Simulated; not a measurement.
ZnAu$_{2}$F$_{8}$: levels and charges under dearer methods

A database entry relaxed whole under r2SCAN at zero pressure (P2_1/c, No. 14):

```yaml
crystal:
  lattice:
    - [5.51682, 0.00000, -0.01222]
    - [0.00000, 5.51330, 0.00000]
    - [-3.61486, 0.00000, 10.14587]
  atoms:
    - { symbol: Zn, position: [0.50000, 0.00000, 0.50000] }
    - { symbol: Zn, position: [0.50000, 0.50000, 0.00000] }
    - { symbol: Au, position: [0.13255, 0.20496, 0.16299] }
    - { symbol: Au, position: [0.86745, 0.70496, 0.33701] }
    - { symbol: Au, position: [0.86745, 0.79504, 0.83701] }
    - { symbol: Au, position: [0.13255, 0.29504, 0.66299] }
    - { symbol: F, position: [0.93567, 0.19922, 0.27817] }
    - { symbol: F, position: [0.06433, 0.69922, 0.22183] }
    - { symbol: F, position: [0.06433, 0.80078, 0.72183] }
    - { symbol: F, position: [0.93567, 0.30078, 0.77817] }
    - { symbol: F, position: [0.33436, 0.20488, 0.04354] }
    - { symbol: F, position: [0.66564, 0.70488, 0.45646] }
    - { symbol: F, position: [0.66564, 0.79512, 0.95646] }
    - { symbol: F, position: [0.33436, 0.29512, 0.54354] }
    - { symbol: F, position: [0.43239, 0.09885, 0.30830] }
    - { symbol: F, position: [0.56761, 0.59885, 0.19170] }
    - { symbol: F, position: [0.56761, 0.90115, 0.69170] }
    - { symbol: F, position: [0.43239, 0.40115, 0.80830] }
    - { symbol: F, position: [0.82912, 0.18998, 0.51963] }
    - { symbol: F, position: [0.17088, 0.68998, 0.98037] }
    - { symbol: F, position: [0.17088, 0.81002, 0.48037] }
    - { symbol: F, position: [0.82912, 0.31002, 0.01963] }
```

Its volume is 14.02 Å³ an atom, -0.4 % against the entry's 14.07, a cell as deposited in COD (1987).

Single points on this cell with plane-wave PAW DFT (r2SCAN 500 eV, hybrids 420 eV; fermi-dirac occupations of width 0.020 eV; no moments): r2SCAN on a 4×4×2 Γ-centred mesh; r2SCAN with spin-orbit coupling on a 2×2×2 Γ-centred mesh; HSE06 on a 4×2×2 Γ-centred mesh; PBE0 on a 4×2×2 Γ-centred mesh.

Question: What does each level give for gap and charges?

Answer: The runs give:

| level | gap (eV), or kind | pressure (GPa) | Bader charge of Zn (e) | Bader charge of Au (e) | Bader charge of F (e) |
| --- | --- | --- | --- | --- | --- |
| r2SCAN | 2.31 | 0.0 | +1.57 | +1.58 | -0.59 |
| r2SCAN with spin-orbit coupling | 2.22 | 0.1 | +1.57 | +1.59 | -0.59 |
| HSE06 | 3.92 | 0.1 | +1.58 | +1.63 | -0.61 |
| PBE0 | 4.70 | 0.1 | +1.58 | +1.63 | -0.61 |

Under r2SCAN the gap is 2.31 eV, over mesh and band path. HSE06 moves it by +1.61 eV and PBE0 by +2.39 eV; PBE0 keeps its exact exchange at long range, which widens the gap over HSE06's by 0.78 eV on their common mesh. Spin-orbit coupling moves the r2SCAN gap by -0.09 eV. The charge on Au goes from +1.58 to +1.63 e under HSE06.

Caveats: the relaxation kept the start's symmetry; HSE06 is read on its mesh and at the zone's corners, PBE0 on its mesh alone; hybrid pressures are good to a few tenths of a GPa; pressure is positive in compression.

Cost: 5 timed runs behind this (inputs of 22 atoms) needed 60 s to 7.2 min of wall time each (median 2.2 min), on 6 threads of AMD EPYC 9R14 (Zen 4). Launch command: `dft run input.yaml --threads 6 --pin off --max-ram 14336MiB --backend cpu --events-out ev --progress --plain --runs-dir out`. The hosts were shared, and the program was a development build.
